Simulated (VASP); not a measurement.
# CeO (Fm-3m) in VASP: further runs

Runs on CeO. Level: PBE. Tasks: single point.

All numbers are computed with VASP 6.6.1; they aren't measurements. Logs are shortened: lines on timing, memory, paths and dates and some standing lists are left out, and cuts for length are marked.

## (1) Starting point

It takes space group Fm-3m (No. 225, cubic). Conventional cell: a = 4.966 Å, b = 4.966 Å, c = 4.966 Å, α = 90.00°, β = 90.00°, γ = 90.00°. Ce (site symmetry m-3m) is surrounded by 6 O at 2.48 Å. Around O (site symmetry m-3m) lie 6 Ce at 2.48 Å.

The cell comes from a database or a generator and needn't be the stable form of this composition.

## (2) Single point, PBE, collinear spin, ferromagnetic start

The input, INCAR:

```
PREC = Accurate
ENCUT = 300
EDIFF = 1E-6
ISMEAR = 0
SIGMA = 0.05
LREAL = False
LASPH = True
NELM = 100
ALGO = Normal
ISIF = 2
LWAVE = False
LCHARG = False
ISPIN = 2
MAGMOM = 1 0
LORBIT = 11
LMAXMIX = 6
GGA = PE
ADDGRID = False
```

The input, KPOINTS:

```
Automatic mesh
0
Gamma
  6 6 6
```

The input, POSCAR:

```
CeO
1.0
    0.0000000000      2.4831414422      2.4831414422
    2.4831414422      0.0000000000      2.4831414422
    2.4831414422      2.4831414422      0.0000000000
Ce O
1 1
Direct
    0.0000000000      0.0000000000      0.0000000000
    0.5000000000      0.5000000000      0.5000000000
```

Potentials or basis: VASP PAW PBE potentials, release 64 (Ce, O_s).

Launch:

```
> cat potpaw_PBE.64/Ce/POTCAR potpaw_PBE.64/O_s/POTCAR > POTCAR
> mpirun -np 1 vasp_std > vasp.out
```

OUTCAR:

```text
PREC = Accurate
   ENCUT = 300
   EDIFF = 1E-6
   ISMEAR = 0
   LREAL = False
   LASPH = True
   NELM = 100
   ISIF = 2
   ISPIN = 2
   LORBIT = 11
   GGA = PE

 Found     16 irreducible k-points:

 Following reciprocal coordinates:
            Coordinates               Weight
  0.000000  0.000000  0.000000      1.000000
  0.166667  0.000000  0.000000      8.000000
  0.333333  0.000000  0.000000      8.000000
  0.500000  0.000000  0.000000      4.000000
  0.166667  0.166667  0.000000      6.000000
  0.333333  0.166667  0.000000     24.000000
   k-points           NKPTS =     16   k-points in BZ     NKDIM =     16   number of bands    NBANDS=     14
   number of dos      NEDOS =    301   number of ions     NIONS =      2
   total plane-waves  NPLWV =   8000
   dimension x,y,z NGX =    20 NGY =   20 NGZ =   20
   dimension x,y,z NGXF=    40 NGYF=   40 NGZF=   40
   ions per type =               1   1
   NGX,Y,Z   is equivalent  to a cutoff of   9.47,  9.47,  9.47 a.u.
   NGXF,Y,Z  is equivalent  to a cutoff of  18.94, 18.94, 18.94 a.u.
 SYSTEM =  unknown system
   PREC   = accura    normal or accurate (medium, high low for compatibility)
   ISTART =      0    job   : 0-new  1-cont  2-samecut
   ICHARG =      2    charge: 1-file 2-atom 10-const
   ISPIN  =      2    spin polarized calculation?
   LNONCOLLINEAR =      F non collinear calculations
   LSORBIT =      F    spin-orbit coupling
   LASPH  =      T    aspherical Exc in radial PAW
   ENCUT  =  300.0 eV  22.05 Ry    4.70 a.u.   4.96  4.96  4.96*2*pi/ulx,y,z
   NELM   =    100;   NELMIN=  2; NELMDL= -5     # of ELM steps
   EDIFF  = 0.1E-05   stopping-criterion for ELM
   LREAL  =      F    real-space projection
   EDIFFG = 0.1E-04   stopping-criterion for IOM
   NSW    =      0    number of steps for IOM
   IBRION =     -1    ionic relax: 0-MD 1-quasi-New 2-CG
   NFREE  =      0    steps in history (QN), initial steepest desc. (CG)
   ISIF   =      2    stress and relaxation
   ISYM   =      2    0-nonsym 1-usesym 2-fastsym
   POTIM  = 0.5000    time-step for ionic-motion
   TEBEG  =    0.0;   TEEND  =   0.0 temperature during run
   PSTRESS=    0.0 pullay stress
   NELECT =      18.0000    total number of electrons
   NUPDOWN=      -1.0000    fix difference up-down
   EMIN   =  10.00;   EMAX   =-10.00  energy-range for DOS
   EFERMI =   0.00;   METHOD = LEGACY
   ISMEAR =     0;   SIGMA  =   0.05  broadening in eV -4-tet -1-fermi 0-gaus
   EFERMI_NEDOS =   21; number of points for ismear=-14 and -15
   IALGO  =     38    algorithm
   IMIX   =      4    mixing-type and parameters
     AMIX     =   0.40;   BMIX     =  1.00
     AMIX_MAG =   1.60;   BMIX_MAG =  1.00
  volume/ion in A,a.u.               =      15.31       103.32
  Fermi-wavevector in a.u.,A,eV,Ry     =   1.371369  2.591511 25.587823  1.880652
  Thomas-Fermi vector in A             =   2.497072
   LORBIT       =     11    0 simple, 1 ext, 2 COOP (PROOUT), +10 PAW based schemes
   GGA     = PE    functional components
   LHFCALC =     F    Hartree Fock is set to
   AEXX    =    0.0000 exact exchange contribution
   IVDW    =     0    specifies the selected vdW correction
   LEPSILON=     F    determine dielectric tensor
   LRPA    =     F    only Hartree local field effects (RPA)
 spin polarized calculation
 Gauss-broadening in eV      SIGMA  =   0.05
  energy-cutoff  :      300.00
  volume of cell :       30.62
 maximum number of plane-waves:       370
   NGX =  9   NGY =  9   NGZ =  9

 number of electron      18.0000020 magnetization      -0.0850976

 number of electron      18.0000018 magnetization       0.1589575

 Free energy of the ion-electron system (eV)
  ---------------------------------------------------
  ext. energy  EPLUGINS =         0.00000000
  ---------------------------------------------------
  free energy    TOTEN  =       -16.63985250 eV

  energy without entropy =      -16.63573340  energy(sigma->0) =      -16.63779295

 E-fermi :  10.2726     XC(G=0): -11.8585

 val. band max:       10.2252161681   @ k =  -0.3333   0.1667   0.0000
 cond. band min:      10.2860585637   @ k =  -0.3333   0.3333   0.1667
 fundamental gap:      0.0608423956
 Fermi energy:        10.2725619253

 spin component 1

 k-point     1 :       0.0000    0.0000    0.0000
  band No.  band energies     occupation
      1     -24.6963      1.00000
      2      -9.0767      1.00000
      3      -6.4841      1.00000
      4      -6.4841      1.00000
      5      -6.4841      1.00000
      6       5.5497      1.00000
      7       5.5497      1.00000
      8       5.5497      1.00000
      9      10.0870      1.00000
     10      11.1636      0.00000
     11      11.1636      0.00000
     12      11.1639      0.00000
     13      11.2866      0.00000
     14      11.2866      0.00000

 k-point     2 :       0.1667    0.0000    0.0000
  band No.  band energies     occupation
      1     -24.6000      1.00000
      2      -9.7536      1.00000
      3      -6.5248      1.00000
      4      -6.5248      1.00000
      5      -6.1006      1.00000
      6       4.9641      1.00000
      7       5.1496      1.00000
      8       5.1496      1.00000
      9       9.8233      1.00000
     10      10.7727      0.00000
     11      10.7727      0.00000
     12      11.0588      0.00000
     13      11.1699      0.00000
     14      11.2064      0.00000

 k-point     3 :       0.3333    0.0000    0.0000
  band No.  band energies     occupation
      1     -24.3981      1.00000
      2     -10.7927      1.00000
      3      -6.6032      1.00000
      4      -6.6032      1.00000
      5      -5.6486      1.00000
      6       4.0306      1.00000
      7       4.4679      1.00000
      8       4.4679      1.00000
      9      10.0312      1.00000
     10      10.6123      0.00000
     11      10.6123      0.00000
     12      10.9997      0.00000
     13      11.0160      0.00000
     14      11.0160      0.00000

 k-point     4 :       0.5000    0.0000    0.0000
  band No.  band energies     occupation
      1     -24.2919      1.00000
      2     -11.2415      1.00000
      3      -6.6412      1.00000
      4      -6.6412      1.00000
      5      -5.4964      1.00000
      6       3.6283      1.00000
      7       4.1696      1.00000
      8       4.1696      1.00000
      9      10.3936      0.00031
     10      10.5734      0.00000
     11      10.5734      0.00000
     12      10.9674      0.00000
     13      10.9674      0.00000
     14      11.0085      0.00000

 k-point     5 :       0.1667    0.1667    0.0000
  band No.  band energies     occupation
      1     -24.5691      1.00000
      2      -9.7592      1.00000
      3      -6.7039      1.00000
      4      -6.7039      1.00000
      5      -6.0176      1.00000
      6       4.4354      1.00000
      7       5.5858      1.00000
      8       5.5858      1.00000
      9       9.4391      1.00000
     10      10.8175      0.00000
     11      10.8175      0.00000
     12      10.9921      0.00000
     13      11.0424      0.00000
     14      11.1249      0.00000

 k-point     6 :       0.3333    0.1667    0.0000
  band No.  band energies     occupation
      1     -24.4041      1.00000
      2     -10.3970      1.00000
      3      -6.8498      1.00000
      4      -6.8358      1.00000
      5      -6.0486      1.00000
      6       4.3130      1.00000
      7       5.1416      1.00000
      8       5.2664      1.00000
      9       9.3487      1.00000
     10      10.6902      0.00000
     11      10.6979      0.00000
     12      10.8762      0.00000
     13      10.9533      0.00000
     14      11.0349      0.00000

 [... further k-points ...]

 spin component 2

 k-point     1 :       0.0000    0.0000    0.0000
  band No.  band energies     occupation
      1     -24.6329      1.00000
      2      -9.0802      1.00000
      3      -6.4271      1.00000
      4      -6.4271      1.00000
      5      -6.4271      1.00000
      6       5.5530      1.00000
      7       5.5530      1.00000
      8       5.5530      1.00000
      9      10.1583      0.99938
     10      11.2398      0.00000
     11      11.2398      0.00000
     12      11.2398      0.00000
     13      11.3457      0.00000
     14      11.3463      0.00000

 k-point     2 :       0.1667    0.0000    0.0000
  band No.  band energies     occupation
      1     -24.5364      1.00000
      2      -9.7456      1.00000
      3      -6.4674      1.00000
      4      -6.4674      1.00000
      5      -6.0555      1.00000
      6       4.9751      1.00000
      7       5.1537      1.00000
      8       5.1537      1.00000
      9       9.8963      1.00000
     10      10.8454      0.00000
     11      10.8454      0.00000
     12      11.1355      0.00000
     13      11.2800      0.00000
     14      11.2870      0.00000

 k-point     3 :       0.3333    0.0000    0.0000
  band No.  band energies     occupation
      1     -24.3340      1.00000
      2     -10.7757      1.00000
      3      -6.5453      1.00000
      4      -6.5453      1.00000
      5      -5.6131      1.00000
      6       4.0512      1.00000
      7       4.4732      1.00000
      8       4.4732      1.00000
      9      10.1068      1.00000
     10      10.6876      0.00000
     11      10.6876      0.00000
     12      11.0769      0.00000
     13      11.0989      0.00000
     14      11.0989      0.00000

 k-point     4 :       0.5000    0.0000    0.0000
  band No.  band energies     occupation
      1     -24.2275      1.00000
      2     -11.2222      1.00000
      3      -6.5829      1.00000
      4      -6.5829      1.00000
      5      -5.4635      1.00000
      6       3.6524      1.00000
      7       4.1753      1.00000
      8       4.1753      1.00000
      9      10.4732      0.00000
     10      10.6497      0.00000
     11      10.6497      0.00000
     12      11.0507      0.00000
     13      11.0507      0.00000
     14      11.0827      0.00000

 k-point     5 :       0.1667    0.1667    0.0000
  band No.  band energies     occupation
      1     -24.5055      1.00000
      2      -9.7516      1.00000
      3      -6.6472      1.00000
      4      -6.6472      1.00000
      5      -5.9712      1.00000
      6       4.4438      1.00000
      7       5.5898      1.00000
      8       5.5898      1.00000
      9       9.5118      1.00000
     10      10.8930      0.00000
     11      10.8930      0.00000
     12      11.0675      0.00000
     13      11.1243      0.00000
     14      11.1880      0.00000

 k-point     6 :       0.3333    0.1667    0.0000
  band No.  band energies     occupation
      1     -24.3400      1.00000
      2     -10.3830      1.00000
      3      -6.7928      1.00000
      4      -6.7784      1.00000
      5      -6.0098      1.00000
      6       4.3236      1.00000
      7       5.1504      1.00000
      8       5.2711      1.00000
      9       9.4228      1.00000
     10      10.7660      0.00000
     11      10.7740      0.00000
     12      10.9591      0.00000
     13      11.0313      0.00000
     14      11.1080      0.00000

 [... further k-points ...]

------------------------ aborting loop because EDIFF is reached ----------------------------------------

  FORCE on cell =-STRESS in cart. coord.  units (eV):
  Direction    XX          YY          ZZ          XY          YZ          ZX
  --------------------------------------------------------------------------------------
  -------------------------------------------------------------------------------------
  Total        0.1541939      0.1541939      0.1541939      0.0000000      0.0000000     -0.0000000
  in kB        8.0675826      8.0675826      8.0675826      0.0000000      0.0000000     -0.0000000
  external PRESSURE =       8.0675826 kB  Pullay stress =       0.0000000 kB

 VOLUME and BASIS-vectors are now :
 -----------------------------------------------------------------------------
  energy-cutoff  :      300.00
  volume of cell :       30.62
      direct lattice vectors                 reciprocal lattice vectors
     0.000000000  2.483141442  2.483141442    -0.201357841  0.201357841  0.201357841
     2.483141442  0.000000000  2.483141442     0.201357841 -0.201357841  0.201357841
     2.483141442  2.483141442  0.000000000     0.201357841  0.201357841 -0.201357841

 POSITION                                       TOTAL-FORCE (eV/Angst)
 -----------------------------------------------------------------------------------
      0.00000      0.00000      0.00000         0.000000      0.000000      0.000000
      2.48314      2.48314      2.48314        -0.000000     -0.000000     -0.000000
 -----------------------------------------------------------------------------------
    total drift:                                0.000000     -0.000000      0.000000

  FREE ENERGIE OF THE ION-ELECTRON SYSTEM (eV)
  ---------------------------------------------------
  free  energy   TOTEN  =       -16.6398525039 eV

  energy  without entropy=      -16.6357334018  energy(sigma->0) =      -16.63779295

 total charge

# of ion       s       p       d       f       tot
--------------------------------------------------
    1        1.988   5.731   0.974   1.111   9.805
    2        1.786   4.111   0.000   0.000   5.897
--------------------------------------------------
tot          3.775   9.842   0.974   1.111  15.702

 magnetization (x)

# of ion       s       p       d       f       tot
--------------------------------------------------
    1       -0.000   0.001   0.021   0.111   0.133
    2       -0.000  -0.005   0.000   0.000  -0.005
--------------------------------------------------
tot         -0.000  -0.004   0.021   0.111   0.127
```

Wall time 7.2 s (1 thread of Intel Xeon 6975P-C (Granite Rapids), shared host); peak memory 0.13 GiB.

These settings aren't checked as converged: the numbers below hold their error.

Results:

```yaml
Free_energy: -16.6399 eV
Band_gap_on_the_k_mesh: none (metal or under the smearing width)
Net_moment: 0.16 μB per cell
Site_moments: Ce +0.13; O -0.01 μB
Valence_electrons_inside_the_program's_atomic_spheres: Ce 9.80; O 5.90
```

Caveat: the k mesh is coarse (spacing up to 0.37 Å⁻¹), so the values aren't converged; the cutoff is under 1.25 times the usual one of these potentials, so pressure, stress and relaxed cells hold a basis-set (Pulay) error; the magnetic or orbital state may not be the lowest; spin-orbit coupling is left out, which moves the levels of the heavy elements; without U or exact exchange the f levels are misplaced, which can close gaps and shift moments and volumes.

## (3) Single point, PBE, collinear spin, ferromagnetic start

Changes to INCAR since step 2:

```diff
@@ -1,3 +1,3 @@
 PREC = Accurate
-ENCUT = 300
+ENCUT = 450
 EDIFF = 1E-6
```

The input, KPOINTS:

```
Automatic mesh
0
Gamma
  5 5 5
```

POSCAR is that of step 2.

Potentials or basis: VASP PAW PBE potentials, release 64 (Ce, O_s).

Launch:

```
> cat potpaw_PBE.64/Ce/POTCAR potpaw_PBE.64/O_s/POTCAR > POTCAR
> mpirun -np 1 vasp_std > vasp.out
```

OUTCAR:

```text
PREC = Accurate
   ENCUT = 450
   EDIFF = 1E-6
   ISMEAR = 0
   LREAL = False
   LASPH = True
   NELM = 100
   ISIF = 2
   ISPIN = 2
   LORBIT = 11
   GGA = PE

 Found     10 irreducible k-points:

 Following reciprocal coordinates:
            Coordinates               Weight
  0.000000  0.000000  0.000000      1.000000
  0.200000  0.000000  0.000000      8.000000
  0.400000  0.000000  0.000000      8.000000
  0.200000  0.200000  0.000000      6.000000
[... 296 lines left out ...]
  external PRESSURE =      19.5731883 kB  Pullay stress =       0.0000000 kB

 VOLUME and BASIS-vectors are now :
 -----------------------------------------------------------------------------
  energy-cutoff  :      450.00
  volume of cell :       30.62
      direct lattice vectors                 reciprocal lattice vectors
     0.000000000  2.483141442  2.483141442    -0.201357841  0.201357841  0.201357841
     2.483141442  0.000000000  2.483141442     0.201357841 -0.201357841  0.201357841
     2.483141442  2.483141442  0.000000000     0.201357841  0.201357841 -0.201357841

 POSITION                                       TOTAL-FORCE (eV/Angst)
 -----------------------------------------------------------------------------------
      0.00000      0.00000      0.00000        -0.000000     -0.000000     -0.000000
      2.48314      2.48314      2.48314         0.000000      0.000000      0.000000
 -----------------------------------------------------------------------------------
    total drift:                                0.000000     -0.000000      0.000000

  FREE ENERGIE OF THE ION-ELECTRON SYSTEM (eV)
  ---------------------------------------------------
  free  energy   TOTEN  =       -16.6465458059 eV

  energy  without entropy=      -16.6421050769  energy(sigma->0) =      -16.64432544

 total charge

# of ion       s       p       d       f       tot
--------------------------------------------------
    1        2.012   5.726   0.971   1.119   9.828
    2        1.787   4.118   0.000   0.000   5.905
--------------------------------------------------
tot          3.799   9.844   0.971   1.119  15.733

 magnetization (x)

# of ion       s       p       d       f       tot
--------------------------------------------------
    1       -0.001   0.002   0.019   0.443   0.463
    2       -0.000  -0.015   0.000   0.000  -0.015
--------------------------------------------------
tot         -0.001  -0.013   0.019   0.443   0.448
```

Wall time 6.9 s (1 thread of Intel Xeon 6975P-C (Granite Rapids), shared host); peak memory 0.15 GiB.

The run converged, but some of its settings lie outside the range that counts as converged, so its numbers aren't taken as properties of the crystal.

What came out:

- Free energy: -16.6465 eV
- Pressure: 2.0 GPa
- Band gap on the k mesh: none (metal or under the smearing width)
- Net moment: 0.51 μB per cell
- Site moments: Ce +0.46; O -0.01 μB
- Valence electrons inside the program's atomic spheres: Ce 9.83; O 5.91

Caveat: the k mesh is coarse (spacing up to 0.44 Å⁻¹), so the values aren't converged; the magnetic or orbital state may not be the lowest; spin-orbit coupling is left out, which moves the levels of the heavy elements; without U or exact exchange the f levels are misplaced, which can close gaps and shift moments and volumes.

## (4) Single point, PBE, collinear spin, ferromagnetic start

Changes to INCAR since step 3:

```diff
@@ -4,3 +4,3 @@
 ISMEAR = 0
-SIGMA = 0.05
+SIGMA = 0.5
 LREAL = False
```

KPOINTS is that of step 3.

POSCAR is that of step 3.

Launch:

```
> cat potpaw_PBE.64/Ce/POTCAR potpaw_PBE.64/O_s/POTCAR > POTCAR
> mpirun -np 1 vasp_std > vasp.out
```

It took 9.3 s on 1 thread of Intel Xeon 6975P-C (Granite Rapids), shared host; peak memory 0.16 GiB.

The run converged, but some of its settings lie outside the range that counts as converged, so its numbers aren't taken as properties of the crystal.

What came out:

```
Free energy                                           : -16.8526 eV
Pressure                                              : 3.2 GPa
Band gap on the k mesh                                : none (metal or under the smearing width)
Net moment                                            : 0.00 μB per cell
Valence electrons inside the program's atomic spheres : Ce 9.84; O 5.91
```

Caveat: the k mesh is coarse (spacing up to 0.44 Å⁻¹), so the values aren't converged; the magnetic or orbital state may not be the lowest; spin-orbit coupling is left out, which moves the levels of the heavy elements; without U or exact exchange the f levels are misplaced, which can close gaps and shift moments and volumes.

## (5) The reference run

An earlier run on the cell as given: functional PBE; potentials or basis VASP PAW PBE potentials, release 64 (Ce, O); cutoff 520 eV; k mesh 9 × 9 × 9; occupations fermi-dirac, width 0.05 eV; collinear spin, ferromagnetic start; starting moments [1.0, 0.0] μB.

- Pressure: 1.6 GPa
- Band gap on the k mesh: none (metal or under the smearing width)
- Net moment: 0.00 μB per cell
- Valence electrons inside the program's atomic spheres: Ce 9.83; O 4.99
